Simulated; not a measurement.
CrBr2:

```
Br Cr
1.0
     3.74467   -1.83106    0.00000
     3.74467    1.83106    0.00000
    -0.72685    0.00000    6.46595
Br Cr
2 1
Direct
  0.35423 0.35423 0.76677
  0.64577 0.64577 0.23323
  0.00000 0.00000 0.00000
```

The cell is a database's computed one.

Base run:

```yaml
Program: an electronic-structure code
Functional: r2SCAN
Potentials_or_basis: built-in PAW
Cutoff: "500 eV (not typed: the program's choice for these potentials)"
k_mesh: 8 × 8 × 4
Occupations: fermi-dirac, width 0.05 eV
Spin: collinear spin, ferromagnetic start
Starting_moments: "[0.0, 0.0, 3.0] μB"
Hubbard_terms: Cr d U = 6 eV
```

Its results: band gap on the k mesh 2.92 eV, indirect (least direct gap 3.12 eV); pressure 1.7 GPa; net moment 4.00 μB per cell; site moments Br -0.06; Cr +3.64 μB; largest force 0.393 eV/Å.

Question: After a change of settings the same cell gave: band gap on the k mesh 2.17 eV, indirect (least direct gap 2.39 eV); pressure 0.5 GPa; net moment 4.00 μB per cell; site moments Br -0.04; Cr +3.62 μB; largest force 0.163 eV/Å. Which change was it?
A. hubbard terms from Cr d U = 6 eV to Cr d U = 3 eV
B. hubbard terms from Cr d U = 6 eV to Cr d U = 4 eV
C. hubbard terms from Cr d U = 6 eV to none; hubbard projectors from ortho-atomic (the default) to none

Answer: A.

Caveats: the magnetic or orbital state may not be the lowest; the PAW data sets come from PBE, with cores solved anew for the run's functional, which leaves a small shift of forces and pressure; the density of states is complete only up to the lowest level of the last band computed.

Runs at the PBE level aren't shown here.

Time and hardware: 8 timed runs behind this (inputs of 3 atoms) needed 1.7 to 5.5 min of wall time each (median 2.2 min), on 2 threads of Arm Neoverse N1. Launch command: `dft run input.yaml --threads 2 --pin off --max-ram 5632MiB --backend cpu --events-out ev --progress --plain --runs-dir out`. The hosts were shared, and the program was a development build.
